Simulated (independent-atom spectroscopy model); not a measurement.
**Neutron scattering length density of Ni₂P**

Material: Ni₂P, density 7.351 g/cm³ (from a cell in the Crystallography Open Database). Calculated from tabulated bound coherent scattering lengths (real part) and cross sections, with absorption scaled as 1/v; nuclear scattering only.

Wavelength 1 Å.

```
Scattering length density                                : 7.68 × 10⁻⁶ Å⁻²
Critical q                                               : 0.0196 Å⁻¹
Absorption coefficient                                   : 0.152 cm⁻¹
Incoherent coefficient                                   : 0.310 cm⁻¹
N × coherent cross section (no crystal structure)        : 0.892 cm⁻¹
1/e length, absorption and incoherent                    : 21.6 mm
X-ray scattering length density at Cu Kα (rₑNΣf₁, Henke) : 54.9 × 10⁻⁶ Å⁻²
```
